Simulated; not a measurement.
# Ga3Sn under changes of volume

One of the cells (20.589 Å³/atom); the others are scaled copies at fixed shape and fractional positions:

```
Sn Ga
1.0
    -2.27819    2.27819    3.96698
     2.27819   -2.27819    3.96698
     2.27819    2.27819   -3.96698
Sn Ga
1 3
Direct
  0.00000 0.00000 0.00000
  0.50000 0.50000 0.00000
  0.25000 0.75000 0.50000
  0.75000 0.25000 0.50000
```

The cell comes from a database or a generator and needn't be the stable form of this composition.

```yaml
Program: an electronic-structure code
Functional: PBE
Potentials_or_basis: built-in PAW
Cutoff: "420 eV (not typed: the program's choice for these potentials)"
k_mesh: 8 × 8 × 8
Occupations: fermi-dirac, width 0.05 eV
Spin: no spin polarisation
```

```csv
volume (Å³/atom),energy over the lowest point (meV/atom),pressure (GPa)
19.354,?,?
19.766,22.93,4.7
20.177,12.74,3.4
20.589,5.75,2.2
21.001,1.60,1.1
21.413,0.00,0.2
21.825,0.68,-0.7
```

Problem. What does the run at 19.354 Å³/atom give?

Solution. Energy over the lowest point 36.73 meV/atom; pressure 6.2 GPa.

Worked out: A Birch-Murnaghan fit of order 3 (a polynomial in V^(-2/3)) to the other rows has its minimum at 21.49 Å³/atom with B0 = V·E''(V) = 45 GPa and B' = 5.0 at fixed shape and positions, which overstates the stiffness. It gives 36.73 meV/atom at 19.354 Å³/atom, against the run's 36.73, and -dE/dV = 6.1 GPa, against 6.2.

Energies are extrapolated to zero smearing.

Timing: 7 timed runs behind this (PBE single point; inputs of 4 atoms) needed 5.1 to 7.2 s of wall time each (median 5.4 s), on 2 threads of Intel Xeon Platinum 8259CL (Skylake/Cascade Lake). Launch command: `dft run input.yaml --threads 2 --pin off --max-ram 5120MiB --backend cpu --events-out ev --progress --plain --runs-dir out`. The hosts were shared, and the program was a development build.
